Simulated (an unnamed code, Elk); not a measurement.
**SrO: the valence top measured from core levels**

```xyz
2
Lattice="0.0000 2.5698 2.5698 2.5698 0.0000 2.5698 2.5698 2.5698 0.0000" Properties=species:S:1:pos:R:3 pbc="T T T"
Sr    0.0000    0.0000    0.0000
O     2.5698    2.5698    2.5698
```

Atoms are numbered in the order listed.

The cell is COD entry 1100027, as deposited and not checked against the literature; nothing was relaxed. It is an old determination, and later ones may differ.

Theory: DFT, PBE, all-electron APW+lo, Dirac cores, scalar-relativistic bands (Elk 11.2.3 with local patches).

Settings: a Γ-centred 9×9×9 k mesh, Fermi–Dirac smearing of 0.0136 eV, R·Kmax = 8 on the mean sphere radius, lmax = 10, no spin polarisation; local orbitals for empty d or f shells were added to the species files; the unnamed code's LAPW agrees with Elk's plain run of this crystal within 0.15 eV in the gap (where the two part, Elk's levels and gaps are left out).

The cell is scaled evenly. Fractional coordinates are held (clamped ions).

Sphere radii are held at Sr 2.60, O 1.80 bohr; cores are solved by the Dirac equation on point nuclei.

Only quantities that a quadratic follows smoothly over the whole series are listed; rougher ones are left out.

| ln(V/Vcell) | Sr 3d5/2 below the valence top (eV) | O 1s below the valence top (eV) |
| --- | --- | --- |
| -0.0619 | 117.903 | 502.954 |
| -0.0408 | 118.016 | 502.995 |
| -0.0202 | 118.126 | 503.034 |
| 0.0000 | 118.234 | 503.072 |
| 0.0100 | 118.287 | 503.090 |
| 0.0198 | 118.336 | 503.105 |
| 0.0392 | 118.439 | 503.139 |
| 0.0583 | 118.540 | 503.172 |

(1) Fit the series: how does the valence top move against each core level?

(2) One run, at ln(V/Vcell) = -0.0101, is withheld. Predict its row.

Answers

(1) Least-squares fits y = p0 + p1 x + p2 x² to the rows give Sr 3d5/2 below the valence top (eV): p1 = 5.29, p2 = -0.66; O 1s below the valence top (eV): p1 = 1.8, p2 = -1.4. Were the core levels fixed on an absolute scale, p1 would be the deformation potential of the valence top; they shift too, and differently on each atom.

(2) The fits give 118.180, 503.053; the run gave 118.180, 503.053.

Wall time of the runs with 2 atoms in the input: unnamed code, 9.4 s. They ran on one thread of Arm Neoverse N1 or Arm Neoverse V1 (where recorded). Some hosts were shared, and the unnamed code was a development build.
